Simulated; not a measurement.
input.yaml

```yaml
crystal:
  lattice:
    - [4.2536154868, -0.0437158397, -0.0298939198]
    - [-2.1646667711, 3.6611613475, -0.0646683484]
    - [-0.03877728, -0.11925056, 5.249787]
  atoms:
    - { symbol: Te, position: [0.3323411411, 0.6741098584, 0.2371834229] }
    - { symbol: Te, position: [0.6774034697, 0.333910971, 0.7565656178] }
    - { symbol: Pt, position: [-0.0097446108, -0.0080208293, 0.0062509593] }
basis:
  ecutwfc: 420
kpoints:
  mp_grid: { grid: [10, 10, 8] }
hamiltonian:
  xc: pbe
scf:
  occupations: { method: gaussian, width: 0.1 }
output:
  forces: true
  stress: true
  eigenvalues: true
```

It can be run as
```bash
dft run input.yaml --threads 1 --pin off --backend cpu --events-out ev --progress --plain --runs-dir out  # memory cap (--max-ram) not shown
```

These are results of DFT PBE, scalar-relativistic, plane waves, PAW, not measurements.

From the run's log, abridged:

```
Pseudopotentials: kind: paw
Pseudopotential: Te, paw, valence charge 16, recommended cutoff 420 eV (normal)
Pseudopotential: Pt, paw, valence charge 18, recommended cutoff 420 eV (normal)
Functional definition: PBE
Crystal: 3 atoms, lattice volume = 81.214 Å³
Basis set: ecut = 420 eV, 1577 PW (Γ), exchange–correlation on 60×60×72 points (8 copies of the dense FFT grid, shifted against one another)
Bands: 30, of which v1, the nominal top of the filled ones, is band 25 counted from 1 (24 counted from 0)
Symmetry: 1 space group operations
Space group: P1 (ITA 1), of the structure as read, at distance tolerance 4.3e-5 Å
k-points: 404 of 800 (time reversal used)
Initial density: superposition of atomic densities (neutral atoms: chi_scale 0, normalization atom), corrected by the library's trained network
Initial wavefunctions: pseudopotential atomic-orbital guess
Functional: x = pbe(κ = 0.804, μ = 0.21951497), c = pbe(β = 0.06672455)
SCF iter   1: F=—  HF=-26483.944222 eV  |F-HF|=—  |Δ(HF+E_count)|=         —  Δρ=1.87e-3  dr2=2.35e-3  ethr=1.77e-3  ⟨swp⟩=6.3  Hψ=52319  notcnv=0
SCF iter   2: F=—  HF=-26483.945670 eV  |F-HF|=—  |Δ(HF+E_count)|=   1.45e-3  Δρ=1.23e-3  dr2=1.85e-3  ethr=4.70e-6  ⟨swp⟩=2.2  Hψ=26087  notcnv=0  defer=34
SCF iter   3: F=—  HF=-26483.945059 eV  |F-HF|=—  |Δ(HF+E_count)|=   6.11e-4  Δρ=2.47e-4  dr2=5.57e-5  ethr=3.71e-6  ⟨swp⟩=2.0  Hψ=20384  notcnv=0  defer=34
SCF iter   4: F=—  HF=-26483.945090 eV  |F-HF|=—  |Δ(HF+E_count)|=   3.05e-5  Δρ=4.10e-5  dr2=1.44e-6  ethr=1.11e-7  ⟨swp⟩=2.0  Hψ=20406  notcnv=0  defer=34
SCF iter   5: F=—  HF=-26483.945092 eV  |F-HF|=—  |Δ(HF+E_count)|=   1.98e-6  Δρ=1.35e-5  dr2=1.50e-7  ethr=2.87e-9  ⟨swp⟩=3.0  Hψ=22337  notcnv=0  defer=34
SCF iter   6: F=-26483.945092 eV  HF=-26483.945092 eV  |F-HF|=2.21e-9  |Δ(HF+E_count)|=   8.40e-8  Δρ=4.14e-6  dr2=1.76e-8  ethr=2.00e-10  ⟨swp⟩=8.3  Hψ=53807  notcnv=0
SCF 1 converged in 6 iterations: F = -26483.945092 eV  dr2 = 1.76e-8
SCF converged after 6 iterations
Free energy (F): -26483.945092 eV
Harris-Foulkes:  -26483.945092 eV  (|F-HF|=2.21e-9)
Internal energy: -26483.938766 eV  (E = F + TS)
E sigma→0 (E₀):  -26483.941929 eV
Entropy (-TS):   -0.006326 eV (-2.109 meV/atom)
Fermi energy:    11.942024 eV
--- Per-component energies (eV) ---
  E_band       = -781.286951
  E_kinetic    = 997.641182
  E_local      = -4913.120430  (includes V_loc(G=0)·N_el)
  E_nonlocal   = -421.487270
  E_hartree    = 2557.660458
  E_xc         = -509.983222
  E_vxc        = -510.607235  (∫ρ·V_xc dr)
  E_paw        = -18778.962782  (= ΣΔE_a)
  E_vpaw       = -1049.036212  (= ΣTr[D̂ρ^β])
  E_aug_tail   = -0.000161  (compensation charges beyond the density's cutoff)
  E_ewald      = -5415.686539
  E_smearing   = -0.006326  (= −TS)
--- Forces (eV/Å), atoms counted from 1 ---
  atom   1  Te     0.04087388     0.06994113     0.59827898
  atom   2  Te    -0.29015280    -0.44668276    -0.22025844
  atom   3  Pt     0.24925742     0.37671118    -0.37806352
--- Stress (GPa, compression-positive) ---
       -4.596408       0.643819       0.930098
        0.643819      -1.879905       2.087729
        0.930097       2.087728       1.209031
  P = ⅓ Tr σ = -1.7558 GPa (-17.558 kbar)
--- Band table (eV; the first three rows and the last of 404) ---
  k-point 0: bands = ["-86.9969", "-41.3209", "-41.2607", "-41.0775", "-25.5746", "-25.5715", "-25.5663", "-25.5590", "-25.5564", "-25.5215", "-25.5172", "-25.5138", "-25.5106", "-25.5093", "-1.5801", "1.5103", "5.9732", "6.3747", "6.4708", "8.4092", "8.5119", "9.6643", "11.0219", "11.3929", "12.7221", "12.9836", "13.1006", "14.7764", "15.2870", "17.4841"]
  k-point 1: bands = ["-86.9969", "-41.3209", "-41.2607", "-41.0775", "-25.5745", "-25.5715", "-25.5664", "-25.5588", "-25.5564", "-25.5215", "-25.5172", "-25.5138", "-25.5107", "-25.5093", "-1.5221", "1.3324", "6.1903", "6.3884", "6.4979", "8.4032", "8.5065", "9.6749", "10.9570", "11.3033", "12.5503", "12.9928", "13.1237", "14.8776", "15.5830", "17.3398"]
  k-point 2: bands = ["-86.9969", "-41.3209", "-41.2607", "-41.0775", "-25.5743", "-25.5715", "-25.5665", "-25.5586", "-25.5564", "-25.5216", "-25.5171", "-25.5137", "-25.5107", "-25.5095", "-1.3592", "0.9172", "6.4040", "6.4558", "6.8467", "8.3896", "8.4944", "9.7111", "10.8027", "11.1317", "11.7954", "13.1971", "13.4348", "15.2486", "16.0742", "17.0161"]
  k-point 403: bands = ["-86.9969", "-41.3220", "-41.2613", "-41.0774", "-25.5741", "-25.5708", "-25.5664", "-25.5582", "-25.5559", "-25.5219", "-25.5168", "-25.5133", "-25.5103", "-25.5098", "0.2033", "0.3672", "5.2437", "6.8934", "7.0327", "7.7955", "8.5696", "8.7497", "8.9895", "9.4173", "11.3045", "12.5683", "12.9036", "16.1151", "16.6314", "18.6946"]
```

The calculation finished and met its thresholds.

Spin–orbit coupling is left out, which can shift energies with elements as heavy as these.

The PBE single point behind this (3 atoms in its input) needed 23 s (wall time) on one thread (processor not recorded). The program was a development build.
